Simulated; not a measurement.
# GaSb: energy above lowest point and pressure against volume scale

Results calculated with an electronic-structure code, not measured. Free energy against uniform scaling of the volume at fixed shape and fractions; periodic cell, basis, potentials, k mesh and filling as listed.

The cell before it is scaled or strained (space group I-4m2, No. 119):
```
CELL_PARAMETERS angstrom
-2.75340 2.75340 1.59070
2.75340 -2.75340 1.59070
2.75340 2.75340 -1.59070
ATOMIC_POSITIONS crystal
Ga 0.25000 0.75000 0.50000
Sb 0.00000 0.00000 0.00000
```

Settings of every row: functional LDA; dispersion none; potentials PAW; wave cutoff 500 eV; density cutoff 2000 eV; k mesh 8x8x8; k shift 0x0x0; occupations fermi dirac; smearing width 0.05 eV; spin none.

Limits: coarse k mesh, up to 40 meV an atom off; the cell comes from a prototype or a list of computed structures and needn't be the stable phase.

```csv
row,volume scale,V (Å³/atom),energy above lowest point (meV/atom),pressure (GPa)
1,0.88,21.225,10.9,3.45
2,0.92,22.189,0,0.31
3,0.96,23.154,6.1,-2.23
4,1,24.119,25.9,-4.26
5,1.04,25.084,56.5,-5.84
6,1.08,26.048,?,?
7,1.12,27.013,141,-8
```

Question: what energy above lowest point and pressure should row 6 give?

Worked fit of energy above lowest point. Take u = (V_r/V)^(2/3) − 1 with V_r = 23.636 Å³ an atom, which is twice the finite (Eulerian) strain; such expansions in the strain, on which the Birch-Murnaghan equation of state is built, carry the rest volume and the bulk modulus. The shown rows have u = 0.07436, 0.04302, 0.01383, -0.0134, -0.03886, -0.08518. Least squares give energy above lowest point = 14.53 − 731.3 × u + 9026 × u² + 2093 × u³ meV/atom; a parabola predicts inner rows, each left out in turn, worse (root mean square 0.35 against 0.11 meV/atom). The rows lie off it by 0.0, 0.1, 0.0, 0.0, 0.0, 0.0. Its lowest point lies at u = 0.0400, or V = 22.29 Å³ an atom, and the curvature there gives the bulk modulus at fixed shape and fractions, B = (4/9)(1 + u)² E″(u)/V = 64.1 GPa. Letting shape and atoms relax would as a rule lower it, by much in layered, chain or molecular crystals. The withheld row has u = -0.06273, so the fit gives 14.53 − 731.3 × (-0.06273) + 9026 × (-0.06273)² + 2093 × (-0.06273)³ = 95.4 meV/atom.

The calculation gave 95.5 meV/atom. The fit lies 0.1 meV/atom (0.071 % of the column's range) below it, one unit of the last digit.

Worked fit of pressure. Take u = (V_r/V)^(2/3) − 1 with V_r = 23.636 Å³ an atom, which is twice the finite (Eulerian) strain; such expansions in the strain, on which the Birch-Murnaghan equation of state is built, carry the rest volume and the bulk modulus. The shown rows have u = 0.07436, 0.04302, 0.01383, -0.0134, -0.03886, -0.08518. Least squares give pressure = −3.299 + 74.19 × u + 223.1 × u² GPa; a straight line predicts inner rows, each left out in turn, worse (root mean square 0.55 against 0.0072 GPa). The rows lie off it by 0.00, 0.00, 0.00, -0.01, 0.01, 0.00. The pressure vanishes at u = 0.0397, or V = 22.29 Å³ an atom, and there the bulk modulus at fixed shape and fractions is B = −V dP/dV = (2/3)(1 + u) dP/du = 63.7 GPa. Letting shape and atoms relax would as a rule lower it, by much in layered, chain or molecular crystals. The withheld row has u = -0.06273, so the fit gives −3.299 + 74.19 × (-0.06273) + 223.1 × (-0.06273)² = -7.08 GPa.

The calculation gave -7.06 GPa. The fit lies 0.02 GPa (0.17 % of the column's range) below it; its largest miss of a shown row is 0.01 GPa.

Run times: 7 timed runs behind this (inputs of 2 atoms) took 4.7 to 5.9 s of wall time each (median 5.1 s), on one thread of Arm Neoverse V2. The hosts were shared, and the program was a development build.
